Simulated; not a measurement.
# A point defect in GaN

Method: DFT PBE, scalar-relativistic, plane waves, PAW. (420 eV cutoff, 3×3×3 k-mesh, Gaussian smearing of 0.01 eV, collinear spin in charge 0 alone)

Host crystal, relaxed:

```xyz
4
Lattice="3.2184 0.0000 0.0000 -1.6092 2.7872 0.0000 0.0000 0.0000 5.2432" Properties=species:S:1:pos:R:3 pbc="T T T"
Ga    1.6092    0.9291    2.6170
Ga    0.0000    1.8581    5.2386
N     1.6092    0.9291    4.5923
N     0.0000    1.8581    1.9707
```

Supercell of 16 atoms, rows in host cell vectors: 0 0 1; -2 0 0; 0 -2 0. Atoms relax at the host's cell from a start displaced at random by 0.06 Å near the defect, so other minima may exist. The cell is small, so energies carry finite-size errors of tenths of an eV. The host's Kohn–Sham gap is 1.71 eV. Atoms are taken from and returned to the elements' standard states. Charged cells are corrected for image charges with the computed static dielectric tensor (mean 10.9) and aligned with the host's potential at far atoms (alignment terms reach 0.15 eV; the program doubts the alignment in some charges, where it is up to 0.15 eV). No band-filling term is added, and the Fermi level counts from the host's valence band top.

The defect is a foreign atom on a Ga site at (0.667, 0.333, 0.499) of the host cell.

```json
{"charge": "0", "E_f at the valence band top (eV)": "1.82", "over the neutral state (eV)": "0.00", "moment (μB)": "1.00", "largest move (Å)": "0.32", "atoms near the site": "1 N at 2.17 Å, 2 N at 2.21 Å, 1 N at 2.30 Å"}
{"charge": "-1", "E_f at the valence band top (eV)": "2.56", "over the neutral state (eV)": "0.75", "moment (μB)": "0.00", "largest move (Å)": "0.32", "atoms near the site": "3 N at 2.15 Å, 1 N at 2.24 Å"}
```

Among the charges computed the stable one is 0 at the valence band top, changing to -1 at 0.75 eV.

**Question.** Which element is it? Judge by the nearest distance in charge 0 and covalent radii.
A. Cl
B. N
C. Ca
D. Ba
E. Sr

**Answer.** C. The nearest neighbour is N at 2.17 Å, and the summed covalent radii with N are 2.86 Å for Ba, 2.47 Å for Ca, 1.73 Å for Cl, 1.42 Å for N, 2.66 Å for Sr, so Ca fits best. Bonds can miss such sums by a tenth of an ångström or more.

Cost: 3 runs of about 28 core-minutes in all, on Intel Xeon Processor @ 2.70GHz (shared hosts).